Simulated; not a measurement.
CsFe2As2 under changes of volume

One of the cells (21.587 Å³/atom); the others are scaled copies at fixed shape and fractional positions:

```
Cs As Fe
1.0
    -1.83584    1.83584    8.00644
     1.83584   -1.83584    8.00644
     1.83584    1.83584   -8.00644
Cs As Fe
1 2 2
Cartesian
  0.0000 0.0000 0.0000
  0.0000 0.0000 5.5143
  0.0000 0.0000 10.4986
  1.8358 0.0000 4.0032
  0.0000 1.8358 4.0032
```

The cell is a database's computed one.

```yaml
Program: an electronic-structure code
Functional: PBEsol
Potentials_or_basis: built-in PAW
Cutoff: "420 eV (not typed: the program's choice for these potentials)"
k_mesh: 10 × 10 × 10
Occupations: fermi-dirac, width 0.05 eV
Spin: collinear spin, ferromagnetic start
Starting_moments: "[0.0, 0.0, 0.0, 3.0, 3.0] μB"
```

```tsv
volume (Å³/atom)	energy over the lowest point (meV/atom)	pressure (GPa)	moment (μB per cell)	largest force (eV/Å)
20.292	0.00	0.7	1.79	0.328
20.724	0.84	-1.2	1.84	0.562
21.155	6.48	-2.9	1.90	0.766
21.587	16.27	-4.3	1.98	0.941
22.019	29.63	-5.6	2.07	1.088
22.451	46.10	-6.7	2.17	1.216
22.882	?	?	?	?
```

Task: What does the run at 22.882 Å³/atom give?

Result: Energy over the lowest point 65.32 meV/atom; pressure -7.6 GPa; moment 2.26 μB per cell; largest force 1.330 eV/Å.

Worked out: A Birch-Murnaghan fit of order 3 (a polynomial in V^(-2/3)) to the other rows has its minimum at 20.44 Å³/atom with B0 = V·E''(V) = 93 GPa and B' = 5.8 at fixed shape and positions, which overstates the stiffness. It gives 65.16 meV/atom at 22.882 Å³/atom, against the run's 65.32, and -dE/dV = -7.5 GPa, against -7.6. A parabola through the other rows of the moment, of slope 0.284 μB per Å³/atom there, extrapolates to 2.29 μB, against the run's 2.26.

Energies are extrapolated to zero smearing.

Caveats: only a ferromagnetic start was run, and an antiferromagnetic order may lie lower in energy; the PAW data sets come from PBE, with cores solved anew for the run's functional, which leaves a small shift of forces and pressure; forces of over 1 eV/Å show positions far from the minimum, so gaps and moduli don't describe the material at rest (some runs).

Cost: 7 timed runs behind this (PBEsol single point; inputs of 5 atoms) took 51 to 85 s of wall time each (median 53 s), on 2 threads of Arm Neoverse V1. Launch command: `dft run input.yaml --threads 2 --pin off --max-ram 5632MiB --backend cpu --events-out ev --progress --plain --runs-dir out`. The hosts were shared, and the program was a development build.
